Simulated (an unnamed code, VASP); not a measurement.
Given: the input of a run of VASP 6.6.1 on Te2Mo.

File INCAR:

```
PREC = Accurate ; ENCUT = 520
EDIFF = 1E-6 ; ISMEAR = -1
SIGMA = 0.05 ; LREAL = False
LASPH = True ; NELM = 80
ALGO = Normal ; ISIF = 2
LWAVE = False ; LCHARG = True
GGA = PE ; LELF = True
LVHAR = True
```

File KPOINTS:

```
regular mesh
0
Gamma
  7 7 1
```

File POSCAR:

```
Te2Mo
1.0
    3.5613831954     -0.0712276639      0.0000000000
   -1.8423765641      3.1198621518      0.0000000000
    0.0000000000      0.0000000000     38.9902681400
Te Mo
8 4
Direct
    0.3333333333      0.6666666667      0.3282231700
    0.3333333333      0.6666666667      0.9518180900
    0.6666666667      0.3333333333      0.1400809200
    0.6666666667      0.3333333333      0.7636306700
    0.6666666667      0.3333333333      0.0481819100
    0.6666666667      0.3333333333      0.6717768300
    0.3333333333      0.6666666667      0.2363693300
    0.3333333333      0.6666666667      0.8599190800
    0.6666666667      0.3333333333      0.2823380000
    0.6666666667      0.3333333333      0.9058588400
    0.3333333333      0.6666666667      0.0941411600
    0.3333333333      0.6666666667      0.7176620000
```

Potentials or basis: VASP PAW PBE potentials, release 64 (Te, Mo_sv).

Launch:

```sh
$ cat potpaw_PBE.64/Te/POTCAR potpaw_PBE.64/Mo_sv/POTCAR > POTCAR
$ mpirun -np 1 vasp_std > vasp.out
```

Problem. Set up the same calculation for the unnamed code. Potentials there: unnamed-code PAW.

Solution. As run (the cutoff follows the program's own potentials):

The input input.yaml:

```yaml
crystal:
  lattice:
    - [3.5613831954, -0.0712276639, 0.0]
    - [-1.8423765641, 3.1198621518, 0.0]
    - [0.0, 0.0, 38.99026814]
  atoms:
    - { symbol: Te, position: [0.3333333333, 0.6666666667, 0.32822317] }
    - { symbol: Te, position: [0.3333333333, 0.6666666667, 0.95181809] }
    - { symbol: Te, position: [0.6666666667, 0.3333333333, 0.14008092] }
    - { symbol: Te, position: [0.6666666667, 0.3333333333, 0.76363067] }
    - { symbol: Te, position: [0.6666666667, 0.3333333333, 0.04818191] }
    - { symbol: Te, position: [0.6666666667, 0.3333333333, 0.67177683] }
    - { symbol: Te, position: [0.3333333333, 0.6666666667, 0.23636933] }
    - { symbol: Te, position: [0.3333333333, 0.6666666667, 0.85991908] }
    - { symbol: Mo, position: [0.6666666667, 0.3333333333, 0.282338] }
    - { symbol: Mo, position: [0.6666666667, 0.3333333333, 0.90585884] }
    - { symbol: Mo, position: [0.3333333333, 0.6666666667, 0.09414116] }
    - { symbol: Mo, position: [0.3333333333, 0.6666666667, 0.717662] }
hamiltonian:
  xc: pbe
  pseudopotentials: { kind: paw }
kpoints:
  mp_grid: { grid: [7, 7, 1] }
scf:
  occupations: { method: fermi_dirac, width: 0.05 }
output:
  forces: true
  stress: true
  eigenvalues: true
```

Potentials or basis: unnamed-code PAW.

The run is started by

```console
$ dft run input.yaml --threads 4 --pin off --max-ram 11264MiB --backend cpu --events-out ev --progress --plain --runs-dir out
```

Both were run:

|  | VASP | unnamed code | unnamed code less VASP |
| --- | --- | --- | --- |
| gap on the k mesh at the Fermi level (eV) | 1.09 | 1.09 | +0.004 |
| least direct gap on the mesh (eV) | 1.19 | 1.19 | -0.001 |
| rms of the force components (eV/Å) | 0.150 | 0.146 | -0.0037 |

Atom by atom the forces differ by 0.006 eV/Å (rms over components). The functional is the same, so the differences come from potentials, cutoffs and numerics. The two sets of potentials don't hold the same shells in valence.

Caveats: spin-orbit coupling is left out, which moves the levels of the heavy elements; odd divisions of the mesh miss points on the zone boundary, where band edges often lie, so the gap on the mesh can be too wide (unnamed code).

Time and hardware:

|  | VASP | unnamed code |
| --- | --- | --- |
| wall time | not given | 23 s |
| run on | 1 core | 4 threads |
| processor | AMD EPYC 7R43 (Zen 3) | Arm Neoverse V1 |
| launch command | `mpirun -np 1 vasp_std > vasp.out` | `dft run input.yaml --threads 4 --pin off --max-ram 11264MiB --backend cpu --events-out ev --progress --plain --runs-dir out` |

Each time is that of a single run on a host shared with other jobs, which can slow it. A time includes anything else that the run computed. The unnamed code was a development build. These times show the scale of the cost.
